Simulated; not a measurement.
The structure is an experimental refinement, used without relaxation.

An input for VPbO3: DFT, PBE, all-electron LAPW, scalar-relativistic.

```yaml
crystal:
  lattice:
    - [3.80005, 0.0, 0.0]
    - [0.0, 3.80005, 0.0]
    - [0.0, 0.0, 4.6703]
  atoms:
    - { symbol: V, position: [0.0, 0.0, 0.0], spin: 1.5 }
    - { symbol: Pb, position: [0.5, 0.5, 0.5708] }
    - { symbol: O, position: [0.5, 0.0, 0.8806] }
    - { symbol: O, position: [0.0, 0.5, 0.8806] }
    - { symbol: O, position: [0.0, 0.0, 0.358] }
magnetization:
  spin_polarized: true
kpoints:
  mp_grid: { grid: [9, 9, 8] }
  band_path:
    path:
      - [0.0, 0.0, 0.0]
      - [0.0, 0.5, 0.0]
      - [0.5, 0.5, 0.0]
      - [0.0, 0.0, 0.0]
      - [0.0, 0.0, 0.5]
      - [0.0, 0.5, 0.5]
      - [0.5, 0.5, 0.5]
      - [0.0, 0.0, 0.5]
      - [0.0, 0.5, 0.0]
    npoints: 8
scf:
  occupations: { method: fermi_dirac, width: 0.05 }
hamiltonian:
  xc: pbe
  pseudopotentials: { kind: all_electron, lapw: { basis_error: 0.001 } }
output:
  forces: true
  stress: true
  eigenvalues: true
  populations: true
  dos: { projected: true, de: 0.2, e_range: [-14, 8] }
```

Set-up and iterations as logged by the program (the results part is left out, to be predicted):

```
V: projections on atomic orbitals take those of the free atom 1s2 2s2 2p6 3s2 3p6 3d3 4s2, of charge +0.00 (hamiltonian.pseudopotentials.projection_atoms)
Pb: projections on atomic orbitals take those of the free atom 1s2 2s2 2p6 3s2 3p6 3d10 4s2 4p6 4d10 4f14 5s2 5p6 5d10 6s2 6p2, of charge +0.00 (hamiltonian.pseudopotentials.projection_atoms)
O: projections on atomic orbitals take those of the free atom 1s2 2s2 2p4, of charge +0.00 (hamiltonian.pseudopotentials.projection_atoms)
LAPW: plane waves up to 12.218 Å⁻¹, error target 1.0e-3 eV per atom; small_component_spin mean_spin; O in spheres of 0.767 Å, 8 of its electrons in bands, Dirac shells []; V in spheres of 0.905 Å, 21 of its electrons in bands, Dirac shells []; Pb in spheres of 1.012 Å, 52 of its electrons in bands, Dirac shells []
Engine: dft
Pseudopotentials: kind: all_electron
Pseudopotential: V, LAPW, valence charge 21, Koelling and Harmon's equation, gaussian nucleus
Pseudopotential: Pb, LAPW, valence charge 52, Koelling and Harmon's equation, gaussian nucleus
Pseudopotential: O, LAPW, valence charge 8, Koelling and Harmon's equation, gaussian nucleus
Functional definition: PBE
  parameter kappa = 0.804
  parameter beta = 0.06672455060314922
  exchange = pbe_x(kappa = kappa, mu = beta*pi^2/3)
  correlation = pbe_c(beta = beta)
Crystal: 5 atoms, lattice volume = 67.441 Å³
Basis set: ecut = 568.7336879884591 eV, 2067 PW (Γ), exchange–correlation at level 2
Bands: 60, of which v1, the nominal top of the filled ones, is band 49 counted from 1 (48 counted from 0)
Symmetry: 8 space group operations
Space group: P4mm (ITA 99), of the structure as read, at distance tolerance 4.1e-5 Å
Magnetic group: BNS 99.163 (UNI 823), of the structure as read, at distance tolerance 4.1e-5 Å
k-points: 75 of 648 (time reversal used)
Non-local potential: V, projectors of the file, none
Non-local potential: Pb, projectors of the file, none
Non-local potential: O, projectors of the file, none
Initial density: superposition of atomic densities (chi_scale 0.1, normalization cell, long waves kept (reshape's long-wave potential 0.02 eV rms))
Starting moments: Σ|m| = 1.5 μB on 1 of 5 sites
Initial wavefunctions: plane waves of lowest kinetic energy (no species holds an atomic orbital)
Functional: x = pbe(κ = 0.804, μ = 0.2195149727645171), c = pbe(β = 0.06672455060314922)
iter 1 solved again at ethr=1.41e-2 eV; its pass at ethr=1.00e-1 eV (dr2=1.37e1 eV) is discarded
SCF iter   1: F=—  HF=-600049.857331 eV  |F-HF|=—  |Δ(HF+E_count)|=         —  Δρ=6.90e-2 (↑6.90e-2 ↓6.56e-2)  dr2=1.37e1  dr2_m=1.08e-1  β_m=0.30  ethr=1.41e-2  ⟨swp⟩=2.0  Hψ=56910  notcnv=0
Mixer restart at iter 1: flushing history
SCF iter   2: F=—  HF=-600046.716378 eV  |F-HF|=—  |Δ(HF+E_count)|=    3.14e0  Δρ=3.27e-2 (↑3.17e-2 ↓3.27e-2)  dr2=3.94e0  dr2_m=5.04e-2  β_m=0.36  ethr=1.41e-2  ⟨swp⟩=2.0  Hψ=24353  notcnv=0
SCF iter   3: F=—  HF=-600046.081027 eV  |F-HF|=—  |Δ(HF+E_count)|=   6.35e-1  Δρ=1.89e-2 (↑1.81e-2 ↓1.89e-2)  dr2=1.53e0  dr2_m=1.94e-2  β_m=0.63  ethr=4.06e-3  ⟨swp⟩=2.0  Hψ=27436  notcnv=0
SCF iter   4: F=—  HF=-600045.830110 eV  |F-HF|=—  |Δ(HF+E_count)|=         —  Δρ=8.77e-3 (↑8.77e-3 ↓7.75e-3)  dr2=4.34e-1  dr2_m=1.16e-3  β_m=0.59  ethr=1.57e-3  ⟨swp⟩=2.9  Hψ=26096  notcnv=0
the basis was enlarged: its passes take 949.5 KiB over the memory plan, 2 of 2 planned eigensolver slots
SCF iter   5: F=—  HF=-600045.754092 eV  |F-HF|=—  |Δ(HF+E_count)|=   7.60e-2  Δρ=3.89e-3 (↑3.89e-3 ↓3.69e-3)  dr2=5.85e-2  dr2_m=4.92e-4  β_m=0.63  ethr=4.47e-4  ⟨swp⟩=2.6  Hψ=27703  notcnv=0
SCF iter   6: F=—  HF=-600045.748458 eV  |F-HF|=—  |Δ(HF+E_count)|=   5.63e-3  Δρ=1.88e-3 (↑1.84e-3 ↓1.88e-3)  dr2=1.86e-2  dr2_m=1.29e-4  β_m=0.75  ethr=6.03e-5  ⟨swp⟩=2.0  Hψ=27380  notcnv=0
SCF iter   7: F=—  HF=-600045.749349 eV  |F-HF|=—  |Δ(HF+E_count)|=   8.91e-4  Δρ=6.56e-4 (↑6.43e-4 ↓6.56e-4)  dr2=2.10e-3  dr2_m=9.84e-6  β_m=0.88  ethr=1.92e-5  ⟨swp⟩=3.0  Hψ=27504  notcnv=0
iter 8 solved again at ethr=2.13e-7 eV; its pass at ethr=2.16e-6 eV (dr2=2.07e-4 eV) is discarded
SCF iter   8: F=—  HF=-600045.749511 eV  |F-HF|=—  |Δ(HF+E_count)|=   1.62e-4  Δρ=2.20e-4 (↑2.20e-4 ↓2.09e-4)  dr2=2.07e-4  dr2_m=3.63e-7  β_m=0.90  ethr=2.13e-7  ⟨swp⟩=2.0  Hψ=45481  notcnv=0
SCF iter   9: F=—  HF=-600045.749542 eV  |F-HF|=—  |Δ(HF+E_count)|=   3.06e-5  Δρ=9.12e-5 (↑9.06e-5 ↓9.12e-5)  dr2=4.40e-5  dr2_m=5.49e-8  β_m=0.87  ethr=2.13e-7  ⟨swp⟩=2.9  Hψ=26180  notcnv=0
SCF iter  10: F=—  HF=-600045.749546 eV  |F-HF|=—  |Δ(HF+E_count)|=   4.28e-6  Δρ=5.21e-5 (↑5.21e-5 ↓5.01e-5)  dr2=1.45e-5  dr2_m=4.43e-8  β_m=0.81  ethr=4.54e-8  ⟨swp⟩=3.0  Hψ=26268  notcnv=0
SCF iter  11: F=—  HF=-600045.749544 eV  |F-HF|=—  |Δ(HF+E_count)|=   1.76e-6  Δρ=2.46e-5 (↑2.46e-5 ↓2.25e-5)  dr2=2.81e-6  dr2_m=1.12e-8  β_m=0.81  ethr=1.50e-8  ⟨swp⟩=3.0  Hψ=26719  notcnv=0
SCF iter  12: F=—  HF=-600045.749545 eV  |F-HF|=—  |Δ(HF+E_count)|=   4.32e-7  Δρ=1.31e-5 (↑1.25e-5 ↓1.31e-5)  dr2=6.21e-7  dr2_m=1.87e-9  β_m=0.88  ethr=2.90e-9  ⟨swp⟩=3.0  Hψ=26605  notcnv=0
SCF iter  13: F=—  HF=-600045.749545 eV  |F-HF|=—  |Δ(HF+E_count)|=   4.86e-7  Δρ=1.07e-5 (↑1.07e-5 ↓9.27e-6)  dr2=3.89e-7  dr2_m=8.53e-10  β_m=0.79  ethr=6.40e-10  ⟨swp⟩=3.0  Hψ=26971  notcnv=0
SCF iter  14: F=—  HF=-600045.749546 eV  |F-HF|=—  |Δ(HF+E_count)|=   1.47e-7  Δρ=5.87e-6 (↑5.87e-6 ↓5.08e-6)  dr2=8.92e-8  dr2_m=5.76e-10  β_m=0.68  ethr=4.01e-10  ⟨swp⟩=3.0  Hψ=27176  notcnv=0
iter 15 did not close the SCF: its close was put off for a basis of augmented plane waves that was refined there (scf_convergence_deferred on its scf_iter line)
SCF iter  15: F=-600045.749546 eV  HF=-600045.749546 eV  |F-HF|=8.15e-9  |Δ(HF+E_count)|=   1.40e-9  Δρ=2.35e-6 (↑2.35e-6 ↓2.22e-6)  dr2=1.59e-8  dr2_m=1.27e-10  β_m=0.66  ethr=9.19e-11  ⟨swp⟩=3.0  Hψ=26328  notcnv=0
SCF iter  16: F=—  HF=-600045.749621 eV  |F-HF|=—  |Δ(HF+E_count)|=         —  Δρ=1.61e-5 (↑1.61e-5 ↓1.60e-5)  dr2=6.39e-7  dr2_m=3.07e-11  β_m=0.66  ethr=2.60e-11 (applied; sched 1.64e-11)  ⟨swp⟩=3.0  Hψ=27433  notcnv=0
the basis was enlarged: its passes take 1.1 MiB over the memory plan, 2 of 2 planned eigensolver slots
SCF iter  17: F=—  HF=-600045.749611 eV  |F-HF|=—  |Δ(HF+E_count)|=   9.78e-6  Δρ=7.06e-6 (↑7.01e-6 ↓7.06e-6)  dr2=1.48e-7  dr2_m=4.59e-11  β_m=0.65  ethr=2.77e-11 (applied; sched 1.64e-11)  ⟨swp⟩=3.0  Hψ=29211  notcnv=0
SCF iter  18: F=-600045.749611 eV  HF=-600045.749611 eV  |F-HF|=1.69e-8  |Δ(HF+E_count)|=   1.89e-7  Δρ=1.25e-6 (↑1.23e-6 ↓1.25e-6)  dr2=6.48e-9  dr2_m=1.31e-12  ethr=2.56e-11 (applied; sched 1.64e-11)  ⟨swp⟩=3.0  Hψ=27081  notcnv=0
```

Semilocal functionals without U often leave such compounds metallic or with too small a gap, and the real magnetic order may differ.

(1) What pressure will this run report?

(2) What moment will the cell end with?

(3) How large will the largest force be?

(4) Is there a band gap?

Results:

(1) 3.76 GPa (positive in compression).

(2) 1.00 μB.

(3) 0.803 eV/Å.

(4) None at this level of theory (metallic, semimetallic, or a small gap that the functional closes).

Run time: the run behind this (5 atoms in its input) took 9 min of wall time on 2 threads (processor not recorded). The program was a development build.
